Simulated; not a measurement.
**GaN: levels at named points**

Aim: the gap, band edges and levels at named points of GaN.

Method: DFT PBEsol, scalar-relativistic, plane waves, PAW.

That is the level of the relaxation; later steps name their own.

1 further run of the same task is left out (set aside as unsound or not needed).

**What was measured.**

A printed reference work, textbook reports, for a bulk crystal of GaN at 0 K: band gap 3.299 eV (direct).

The results are compared with them further down.

### Step 1. Starting point

The structure is cubic, space group F-43m (No. 216). Conventional cell: a = 4.498 Å, b = 4.498 Å, c = 4.498 Å, α = 90.00°, β = 90.00°, γ = 90.00°. Around Ga (site symmetry -43m) lie 4 N at 1.95 Å. N (site symmetry -43m) has 4 Ga at 1.95 Å as nearest neighbours.

Structure file:

```cif
data_structure
_symmetry_space_group_name_H-M 'F-43m'
_symmetry_Int_Tables_number 216
_cell_length_a 4.4982
_cell_length_b 4.4982
_cell_length_c 4.4982
_cell_angle_alpha 90.000
_cell_angle_beta 90.000
_cell_angle_gamma 90.000
_cell_volume 91.02
loop_
_atom_site_label
_atom_site_type_symbol
_atom_site_symmetry_multiplicity
_atom_site_Wyckoff_symbol
_atom_site_fract_x
_atom_site_fract_y
_atom_site_fract_z
_atom_site_occupancy
Ga1 Ga 4 a 0.00000 0.00000 0.00000 1
N1 N 4 c 0.25000 0.25000 0.25000 1
```

It goes back to an entry of the Materials Project.

It is the result of an earlier relaxation at this level (volume 11.38 Å³/atom; gap on the mesh: 1.70 eV).

### Step 2. Band edges over the whole zone

input.yaml

```yaml
crystal:
  lattice:
    - [0.0, 2.249115072, 2.249115072]
    - [2.249115072, 0.0, 2.249115072]
    - [2.249115072, 2.249115072, 0.0]
  atoms:
    - { symbol: Ga, position: [0.0, 0.0, 0.0] }
    - { symbol: "N", position: [0.75, 0.75, 0.75] }
basis:
  ecutwfc: 420
kpoints:
  mp_grid: { grid: [10, 10, 10] }
  band_path: { path: [VBM, CBM], npoints: 2 }
hamiltonian:
  xc: pbesol
scf:
  occupations: { method: gaussian, width: 0.02 }
output:
  forces: true
  stress: true
  eigenvalues: true
```

Started as:

```
> dft run input.yaml --threads 2 --pin off --max-ram 5120MiB --backend cpu --events-out ev --progress --plain --runs-dir out
```

The log of the run:

```text
Warning: RAYON_NUM_THREADS=2 ignored (pool sized by the plan → 2); use --threads N
Engine: dft, x86_64-unknown-linux-gnu
Pseudopotentials: kind: paw
Pseudopotential: Ga, paw, valence charge 13, recommended cutoff 420 eV (normal), Ga.paw
Pseudopotential: N, paw, valence charge 5, recommended cutoff 420 eV (normal), N.paw
Functional definition: PBEsol
  exchange = pbesol_x
  correlation = pbesol_c
Crystal: 2 atoms, lattice volume = 22.754 Å³
Basis set: ecut = 420 eV, 459 PW (Γ), exchange–correlation on 48×48×48 points (8 copies of the dense FFT grid, shifted against one another)
Bands: 13, of which v1, the nominal top of the filled ones, is band 9 counted from 1 (8 counted from 0)
Symmetry: 24 space group operations
Space group: F-43m (ITA 216), of the structure as read, at distance tolerance 2.8e-5 Å
k-points: 47 of 1000 (time reversal used)
Non-local potential: Ga, projectors of the file, l = 0: 2, l = 1: 2, l = 2: 3, l = 3: 1
Non-local potential: N, projectors of the file, l = 0: 2, l = 1: 2, l = 2: 1
PAW form: soft (Blöchl's): semilocal exchange-correlation on the pseudo side does not see the compensation charge
PAW frozen core: Ga, regenerated for the run's functional, and the local potential with it (the file was generated under x = pbe(κ = 0.804, μ = 0.2195149727645171), c = pbe(β = 0.06672455060314922))
PAW frozen core: N, regenerated for the run's functional, and the local potential with it (the file was generated under x = pbe(κ = 0.804, μ = 0.2195149727645171), c = pbe(β = 0.06672455060314922))
PAW one-centre angular grid: Ga, 590 points (default); XC on 64 Gauss nodes
PAW one-centre angular grid: N, 110 points (default); XC on 64 Gauss nodes
Initial density: superposition of atomic densities (neutral atoms: chi_scale 0, normalization atom), corrected by the library's trained network
Initial wavefunctions: pseudopotential atomic-orbital guess
Functional: x = pbesol(κ = 0.804, μ = 0.12345679012345678), c = pbesol(β = 0.046)
SCF iter   1: F=—  HF=-4122.844520 eV  |F-HF|=—  |Δ(HF+E_count)|=         —  Δρ=1.22e-2  dr2=3.32e-2  ethr=1.77e-3  ⟨swp⟩=5.1  Hψ=3287  notcnv=0
preconditioner: auto → none  [insulator: Δε(μ)=1.608 eV  Ē_g=18.669 eV  σ=0.020 eV  W_gap=1.00  n_scr=8 (ndim 8)  ℏωp=33.0 eV  f_vac=0.001  D(μ)=0.00/eV (n_scr^D=0)  ε∞_Penn≈4.1]
SCF iter   2: F=—  HF=-4122.836173 eV  |F-HF|=—  |Δ(HF+E_count)|=   8.35e-3  Δρ=4.07e-3  dr2=4.27e-3  ethr=1.85e-4  ⟨swp⟩=2.0  Hψ=1169  notcnv=0
SCF iter   3: F=—  HF=-4122.835107 eV  |F-HF|=—  |Δ(HF+E_count)|=   1.07e-3  Δρ=1.03e-3  dr2=1.00e-4  ethr=2.37e-5  ⟨swp⟩=2.5  Hψ=1092  notcnv=0
SCF iter   4: F=—  HF=-4122.835021 eV  |F-HF|=—  |Δ(HF+E_count)|=   8.55e-5  Δρ=3.23e-4  dr2=7.91e-6  ethr=5.57e-7  ⟨swp⟩=2.1  Hψ=977  notcnv=0
SCF iter   5: F=—  HF=-4122.835025 eV  |F-HF|=—  |Δ(HF+E_count)|=   3.84e-6  Δρ=2.71e-5  dr2=1.15e-7  ethr=4.39e-8  ⟨swp⟩=2.0  Hψ=993  notcnv=0
SCF iter   6: F=-4122.835025 eV  HF=-4122.835025 eV  |F-HF|=4.97e-10  |Δ(HF+E_count)|=   2.01e-8  Δρ=3.78e-6  dr2=1.28e-9  ethr=5.56e-10  ⟨swp⟩=4.3  Hψ=2039  notcnv=0
SCF 1 converged in 6 iterations: F = -4122.835025 eV  dr2 = 1.28e-9
NSCF: frozen V_eff on 16 k-points
NSCF: frozen V_eff on 16 k-points
NSCF: frozen V_eff on 10 k-points
NSCF: frozen V_eff on 2 k-points
NSCF: frozen V_eff on 2 k-points
NSCF: frozen V_eff on 2 k-points
NSCF: frozen V_eff on 2 k-points
NSCF: frozen V_eff on 2 k-points
NSCF: frozen V_eff on 2 k-points
NSCF: frozen V_eff on 3 k-points
SCF converged after 6 iterations
Free energy (F): -4122.835025 eV
Harris-Foulkes:  -4122.835025 eV  (|F-HF|=4.97e-10)
Internal energy: -4122.835025 eV  (E = F + TS)
E sigma→0 (E₀):  -4122.835025 eV
Fermi energy:    10.449670 eV
--- Per-component energies (eV) ---
  E_band       = -6.797128
  E_kinetic    = 246.672847
  E_local      = -1945.354945  (includes V_loc(G=0)·N_el)
  E_nonlocal   = 475.427655
  E_hartree    = 893.640762
  E_xc         = -127.706823
  E_vxc        = -133.880387  (∫ρ·V_xc dr)
  E_paw        = -2075.875435  (= ΣΔE_a)
  E_vpaw       = -436.944236  (= ΣTr[D̂ρ^β])
  E_aug_tail   = 0.000120  (compensation charges beyond the density's cutoff)
  E_ewald      = -1590.530284
  E_core_change = 0.891077  (= ΣΔE_core)
  E_smearing   = -0.000000  (= −TS)
  E_closure    = -0.000000  (closes the sum)
  Σ components = -4122.835025   (vs F -4122.835025, Δ=0.00e0)
--- Forces (eV/Å), atoms counted from 1 ---
  atom   1  Ga    -0.00000000     0.00000000     0.00000000
  atom   2  N      0.00000000    -0.00000000     0.00000000
  max |Σ_I F_I| component: 9.25e-17 eV/Å
--- Stress (GPa, compression-positive) ---
       -0.019924       0.000000      -0.000000
        0.000000      -0.019924       0.000000
       -0.000000       0.000000      -0.019924
  P = ⅓ Tr σ = -0.0199 GPa (-0.199 kbar)
--- Band table (eV; the first three rows and the last of 47) ---
  k-point 0: bands = ["-6.3768", "-3.8877", "-3.8877", "-3.8877", "-3.5617", "-3.5617", "9.5986", "9.5986", "9.5986", "11.3004", "19.8367", "19.8367", "19.8367"]
  k-point 1: bands = ["-6.2642", "-3.8738", "-3.8738", "-3.8494", "-3.5630", "-3.5630", "8.4878", "9.4905", "9.4905", "12.1614", "19.3342", "20.0025", "20.0025"]
  k-point 2: bands = ["-5.9807", "-3.8417", "-3.8417", "-3.6865", "-3.5619", "-3.5619", "6.6589", "9.2228", "9.2228", "13.2345", "18.5529", "20.2664", "20.2664"]
  k-point 46: bands = ["-5.2764", "-3.7469", "-3.6991", "-3.5649", "-3.5347", "-1.5745", "3.7769", "5.9347", "5.9558", "15.3285", "17.8015", "20.2650", "20.6469"]
```

Run time: 2.6 s. Hardware: 2 threads of Intel Xeon at 2.70GHz, shared host; peak memory 0.32 GiB.

### Step 3. Levels with PBEsol on the hybrid's mesh

input.yaml, as its differences from that of step 2:

```diff
@@ -11,4 +11,12 @@
 kpoints:
-  mp_grid: { grid: [10, 10, 10] }
-  band_path: { path: [VBM, CBM], npoints: 2 }
+  mp_grid: { grid: [6, 6, 6] }
+  band_path:
+    path:
+      - [0.0, 0.0, 0.0]
+      - [-0.5, -0.5, 0.0]
+      - [-0.375, -0.375, 0.25]
+      - [-0.375, 0.0, 0.375]
+      - [0.0, 0.0, 0.5]
+      - [-0.5, -0.25, 0.25]
+    npoints: 1
 hamiltonian:
@@ -17,2 +25,3 @@
   occupations: { method: gaussian, width: 0.02 }
+  n_extra_bands: 4
 output:
```

Started as:

```
> dft run input.yaml --threads 2 --pin off --max-ram 5120MiB --backend cpu --events-out ev --progress --plain --runs-dir out
```

The log of the run:

```text
Warning: RAYON_NUM_THREADS=2 ignored (pool sized by the plan → 2); use --threads N
scf.n_extra_bands = 4 over 9 filled bands (N_el = 18.0): the run solves 13 bands
Engine: dft, x86_64-unknown-linux-gnu
Pseudopotentials: kind: paw
Pseudopotential: Ga, paw, valence charge 13, recommended cutoff 420 eV (normal), Ga.paw
Pseudopotential: N, paw, valence charge 5, recommended cutoff 420 eV (normal), N.paw
Functional definition: PBEsol
  exchange = pbesol_x
  correlation = pbesol_c
Crystal: 2 atoms, lattice volume = 22.754 Å³
Basis set: ecut = 420 eV, 459 PW (Γ), exchange–correlation on 48×48×48 points (8 copies of the dense FFT grid, shifted against one another)
Bands: 13, of which v1, the nominal top of the filled ones, is band 9 counted from 1 (8 counted from 0)
Symmetry: 24 space group operations
Space group: F-43m (ITA 216), of the structure as read, at distance tolerance 2.8e-5 Å
k-points: 16 of 216 (time reversal used)
Non-local potential: Ga, projectors of the file, l = 0: 2, l = 1: 2, l = 2: 3, l = 3: 1
Non-local potential: N, projectors of the file, l = 0: 2, l = 1: 2, l = 2: 1
PAW form: soft (Blöchl's): semilocal exchange-correlation on the pseudo side does not see the compensation charge
PAW frozen core: Ga, regenerated for the run's functional, and the local potential with it (the file was generated under x = pbe(κ = 0.804, μ = 0.2195149727645171), c = pbe(β = 0.06672455060314922))
PAW frozen core: N, regenerated for the run's functional, and the local potential with it (the file was generated under x = pbe(κ = 0.804, μ = 0.2195149727645171), c = pbe(β = 0.06672455060314922))
PAW one-centre angular grid: Ga, 590 points (default); XC on 64 Gauss nodes
PAW one-centre angular grid: N, 110 points (default); XC on 64 Gauss nodes
Initial density: superposition of atomic densities (neutral atoms: chi_scale 0, normalization atom), corrected by the library's trained network
Initial wavefunctions: pseudopotential atomic-orbital guess
Functional: x = pbesol(κ = 0.804, μ = 0.12345679012345678), c = pbesol(β = 0.046)
SCF iter   1: F=—  HF=-4122.839144 eV  |F-HF|=—  |Δ(HF+E_count)|=         —  Δρ=1.19e-2  dr2=3.13e-2  ethr=1.77e-3  ⟨swp⟩=4.8  Hψ=1104  notcnv=0
preconditioner: auto → none  [insulator: Δε(μ)=1.608 eV  Ē_g=18.672 eV  σ=0.020 eV  W_gap=1.00  n_scr=8 (ndim 8)  ℏωp=33.0 eV  f_vac=0.001  D(μ)=0.00/eV (n_scr^D=0)  ε∞_Penn≈4.1]
SCF iter   2: F=—  HF=-4122.831230 eV  |F-HF|=—  |Δ(HF+E_count)|=   7.91e-3  Δρ=3.94e-3  dr2=3.98e-3  ethr=1.74e-4  ⟨swp⟩=2.0  Hψ=397  notcnv=0
SCF iter   3: F=—  HF=-4122.830237 eV  |F-HF|=—  |Δ(HF+E_count)|=   9.93e-4  Δρ=1.00e-3  dr2=9.62e-5  ethr=2.21e-5  ⟨swp⟩=2.5  Hψ=370  notcnv=0
SCF iter   4: F=—  HF=-4122.830155 eV  |F-HF|=—  |Δ(HF+E_count)|=   8.12e-5  Δρ=3.14e-4  dr2=7.41e-6  ethr=5.34e-7  ⟨swp⟩=2.2  Hψ=331  notcnv=0
SCF iter   5: F=—  HF=-4122.830158 eV  |F-HF|=—  |Δ(HF+E_count)|=   2.78e-6  Δρ=2.70e-5  dr2=1.17e-7  ethr=4.12e-8  ⟨swp⟩=2.0  Hψ=328  notcnv=0
SCF iter   6: F=-4122.830158 eV  HF=-4122.830158 eV  |F-HF|=3.54e-10  |Δ(HF+E_count)|=   2.46e-8  Δρ=3.81e-6  dr2=1.29e-9  ethr=5.56e-10  ⟨swp⟩=4.2  Hψ=676  notcnv=0
SCF 1 converged in 6 iterations: F = -4122.830158 eV  dr2 = 1.29e-9
NSCF: frozen V_eff on 6 k-points
SCF converged after 6 iterations
Free energy (F): -4122.830158 eV
Harris-Foulkes:  -4122.830158 eV  (|F-HF|=3.54e-10)
Internal energy: -4122.830158 eV  (E = F + TS)
E sigma→0 (E₀):  -4122.830158 eV
Fermi energy:    10.453645 eV
--- Per-component energies (eV) ---
  E_band       = -6.761563
  E_kinetic    = 246.700727
  E_local      = -1945.408617  (includes V_loc(G=0)·N_el)
  E_nonlocal   = 475.432298
  E_hartree    = 893.685763
  E_xc         = -127.699203
  E_vxc        = -133.871713  (∫ρ·V_xc dr)
  E_paw        = -2075.902039  (= ΣΔE_a)
  E_vpaw       = -436.986160  (= ΣTr[D̂ρ^β])
  E_aug_tail   = 0.000120  (compensation charges beyond the density's cutoff)
  E_ewald      = -1590.530284
  E_core_change = 0.891077  (= ΣΔE_core)
  E_smearing   = -0.000000  (= −TS)
  E_closure    = -0.000000  (closes the sum)
  Σ components = -4122.830158   (vs F -4122.830158, Δ=0.00e0)
--- Forces (eV/Å), atoms counted from 1 ---
  atom   1  Ga    -0.00000000     0.00000000    -0.00000000
  atom   2  N      0.00000000     0.00000000     0.00000000
  max |Σ_I F_I| component: 7.40e-17 eV/Å
--- Stress (GPa, compression-positive) ---
       -0.058388       0.000000      -0.000000
       -0.000000      -0.058388       0.000000
        0.000000       0.000000      -0.058388
  P = ⅓ Tr σ = -0.0584 GPa (-0.584 kbar)
--- Band table (eV; the first three rows and the last of 16) ---
  k-point 0: bands = ["-6.3732", "-3.8876", "-3.8876", "-3.8876", "-3.5618", "-3.5618", "9.6038", "9.6038", "9.6038", "11.3032", "19.8372", "19.8372", "19.8372"]
  k-point 1: bands = ["-6.0826", "-3.8531", "-3.8531", "-3.7611", "-3.5634", "-3.5634", "7.2957", "9.3274", "9.3274", "12.9130", "18.7861", "20.1976", "20.1976"]
  k-point 2: bands = ["-5.6013", "-3.8074", "-3.8074", "-3.5408", "-3.5408", "-3.0866", "4.1763", "8.8381", "8.8381", "14.0273", "18.1687", "20.1592", "20.1592"]
  k-point 15: bands = ["-5.2743", "-3.7581", "-3.6801", "-3.5702", "-3.5218", "-1.6173", "3.6976", "6.0932", "6.1032", "14.7954", "17.4963", "20.7781", "20.9051"]
```

Run time: 1.2 s. Hardware: 2 threads of Intel Xeon at 2.70GHz, shared host; peak memory 0.3 GiB.

Levels at named points, in eV from the top of the last band filled by count:

| point | band 7 | band 8 | band 9 | band 10 | band 11 | band 12 |
| --- | --- | --- | --- | --- | --- | --- |
| Γ | 0.00 | 0.00 | 0.00 | 1.70 | 10.23 | 10.23 |
| X | -6.21 | -2.75 | -2.75 | 3.22 | 6.59 | 11.60 |
| U | -5.94 | -4.35 | -2.21 | 4.88 | 7.84 | 10.97 |
| K | -5.94 | -4.35 | -2.21 | 4.88 | 7.84 | 10.97 |
| L | -7.15 | -0.98 | -0.98 | 4.59 | 8.65 | 10.28 |
| W | -5.77 | -3.77 | -3.73 | 6.12 | 8.41 | 10.21 |

[end of part 1 of 2]
